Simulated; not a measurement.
## Band structure of K$_{3}$Sb

```yaml
crystal:
  lattice:
    - [0.00000, 4.24650, 4.24650]
    - [4.24650, 0.00000, 4.24650]
    - [4.24650, 4.24650, 0.00000]
  atoms:
    - { symbol: K, position: [0.50000, 0.50000, 0.50000] }
    - { symbol: K, position: [0.75000, 0.75000, 0.75000] }
    - { symbol: K, position: [0.25000, 0.25000, 0.25000] }
    - { symbol: Sb, position: [0.00000, 0.00000, 0.00000] }
```

Atom numbers follow the list: K1, K2, K3, Sb4.

The cell is COD entry 1539468, as deposited and not checked against the literature; nothing was relaxed.

No spin–orbit coupling, which matters for the heavy atoms here.

Theory: DFT, PBE, all-electron LAPW, scalar-relativistic.

Numerical set-up: a Γ-centred 7×7×7 k mesh, Fermi–Dirac smearing of 0.03 eV, basis error target 0.5 meV/atom, no spin polarisation.

Points in fractions of the reciprocal vectors of this cell: Γ (0, 0, 0), X (0.5, 0, 0.5), U (0.625, 0.25, 0.625), K (0.375, 0.375, 0.75), L (0.5, 0.5, 0.5), W (0.5, 0.25, 0.75). The path joins them by straight lines in the order Γ–X–U–K–Γ–L–W–X; legs that retrace an earlier one aren't tabulated. Energies are in eV from the top of the valence band.

Problem. Metal or insulator at this level of theory?

Solution. An insulator or semiconductor: gap 0.75 eV, direct at Γ.

Problem. Tabulate bands 22 to 28, counted from the lowest band of the run, along the path.

Solution. 
```json
{"k (1/Å)": "0.00", "point": "Γ", "band 22": "-7.20", "band 23": "0.00", "band 24": "0.00", "band 25": "0.00", "band 26": "0.75", "band 27": "2.90", "band 28": "2.90"}
{"k (1/Å)": "0.18", "point": "", "band 22": "-7.17", "band 23": "-0.48", "band 24": "-0.01", "band 25": "-0.01", "band 26": "1.39", "band 27": "3.00", "band 28": "3.01"}
{"k (1/Å)": "0.37", "point": "", "band 22": "-7.09", "band 23": "-0.92", "band 24": "-0.03", "band 25": "-0.03", "band 26": "2.03", "band 27": "2.81", "band 28": "3.19"}
{"k (1/Å)": "0.55", "point": "", "band 22": "-7.02", "band 23": "-1.06", "band 24": "-0.06", "band 25": "-0.06", "band 26": "1.79", "band 27": "2.33", "band 28": "3.86"}
{"k (1/Å)": "0.74", "point": "X", "band 22": "-6.99", "band 23": "-1.06", "band 24": "-0.07", "band 25": "-0.07", "band 26": "1.54", "band 27": "2.16", "band 28": "4.43"}
{"k (1/Å)": "0.81", "point": "", "band 22": "-6.99", "band 23": "-1.05", "band 24": "-0.11", "band 25": "-0.07", "band 26": "1.57", "band 27": "2.21", "band 28": "4.42"}
{"k (1/Å)": "0.87", "point": "", "band 22": "-6.99", "band 23": "-1.01", "band 24": "-0.24", "band 25": "-0.07", "band 26": "1.66", "band 27": "2.36", "band 28": "4.38"}
{"k (1/Å)": "0.94", "point": "", "band 22": "-6.99", "band 23": "-0.94", "band 24": "-0.40", "band 25": "-0.08", "band 26": "1.79", "band 27": "2.58", "band 28": "4.28"}
{"k (1/Å)": "1.00", "point": "U", "band 22": "-6.99", "band 23": "-0.86", "band 24": "-0.57", "band 25": "-0.09", "band 26": "1.93", "band 27": "2.83", "band 28": "4.14"}
{"k (1/Å)": "1.11", "point": "", "band 22": "-6.99", "band 23": "-0.81", "band 24": "-0.61", "band 25": "-0.14", "band 26": "2.05", "band 27": "3.03", "band 28": "3.83"}
{"k (1/Å)": "1.23", "point": "", "band 22": "-6.99", "band 23": "-0.80", "band 24": "-0.60", "band 25": "-0.20", "band 26": "2.12", "band 27": "3.28", "band 28": "3.48"}
{"k (1/Å)": "1.34", "point": "", "band 22": "-6.99", "band 23": "-0.81", "band 24": "-0.61", "band 25": "-0.14", "band 26": "2.05", "band 27": "3.03", "band 28": "3.83"}
{"k (1/Å)": "1.45", "point": "K", "band 22": "-6.99", "band 23": "-0.86", "band 24": "-0.57", "band 25": "-0.09", "band 26": "1.93", "band 27": "2.83", "band 28": "4.14"}
{"k (1/Å)": "1.65", "point": "", "band 22": "-7.02", "band 23": "-0.93", "band 24": "-0.51", "band 25": "-0.10", "band 26": "2.46", "band 27": "3.17", "band 28": "3.71"}
{"k (1/Å)": "1.85", "point": "", "band 22": "-7.08", "band 23": "-0.92", "band 24": "-0.17", "band 25": "-0.08", "band 26": "2.37", "band 27": "3.10", "band 28": "3.33"}
{"k (1/Å)": "2.04", "point": "", "band 22": "-7.16", "band 23": "-0.51", "band 24": "-0.03", "band 25": "-0.02", "band 26": "1.46", "band 27": "3.01", "band 28": "3.02"}
{"k (1/Å)": "2.24", "point": "Γ", "band 22": "-7.20", "band 23": "0.00", "band 24": "0.00", "band 25": "0.00", "band 26": "0.75", "band 27": "2.90", "band 28": "2.90"}
{"k (1/Å)": "2.40", "point": "", "band 22": "-7.18", "band 23": "-0.40", "band 24": "-0.02", "band 25": "-0.02", "band 26": "1.29", "band 27": "2.98", "band 28": "2.98"}
{"k (1/Å)": "2.56", "point": "", "band 22": "-7.11", "band 23": "-0.85", "band 24": "-0.05", "band 25": "-0.05", "band 26": "2.00", "band 27": "3.19", "band 28": "3.19"}
{"k (1/Å)": "2.72", "point": "", "band 22": "-7.05", "band 23": "-1.13", "band 24": "-0.09", "band 25": "-0.09", "band 26": "2.36", "band 27": "3.39", "band 28": "3.39"}
{"k (1/Å)": "2.88", "point": "L", "band 22": "-7.02", "band 23": "-1.22", "band 24": "-0.10", "band 25": "-0.10", "band 26": "2.47", "band 27": "3.48", "band 28": "3.48"}
{"k (1/Å)": "3.01", "point": "", "band 22": "-7.02", "band 23": "-1.16", "band 24": "-0.20", "band 25": "-0.10", "band 26": "2.64", "band 27": "2.93", "band 28": "3.54"}
{"k (1/Å)": "3.14", "point": "", "band 22": "-7.01", "band 23": "-1.01", "band 24": "-0.42", "band 25": "-0.12", "band 26": "2.44", "band 27": "3.00", "band 28": "3.75"}
{"k (1/Å)": "3.27", "point": "", "band 22": "-6.99", "band 23": "-0.80", "band 24": "-0.60", "band 25": "-0.20", "band 26": "2.12", "band 27": "3.28", "band 28": "3.48"}
{"k (1/Å)": "3.40", "point": "W", "band 22": "-6.99", "band 23": "-0.66", "band 24": "-0.66", "band 25": "-0.28", "band 26": "2.01", "band 27": "3.37", "band 28": "3.37"}
{"k (1/Å)": "3.50", "point": "", "band 22": "-6.99", "band 23": "-0.83", "band 24": "-0.47", "band 25": "-0.25", "band 26": "1.94", "band 27": "2.92", "band 28": "3.83"}
{"k (1/Å)": "3.59", "point": "", "band 22": "-6.99", "band 23": "-0.95", "band 24": "-0.28", "band 25": "-0.18", "band 26": "1.77", "band 27": "2.53", "band 28": "4.22"}
{"k (1/Å)": "3.68", "point": "", "band 22": "-6.99", "band 23": "-1.03", "band 24": "-0.13", "band 25": "-0.10", "band 26": "1.61", "band 27": "2.26", "band 28": "4.40"}
{"k (1/Å)": "3.77", "point": "X", "band 22": "-6.99", "band 23": "-1.06", "band 24": "-0.07", "band 25": "-0.07", "band 26": "1.54", "band 27": "2.16", "band 28": "4.43"}
```

Kohn–Sham gaps of semilocal functionals usually fall short of measured ones.

Cost: the run behind this (4 atoms in its input) took 18 s (wall time) on one thread (processor not recorded). The program was a development build.
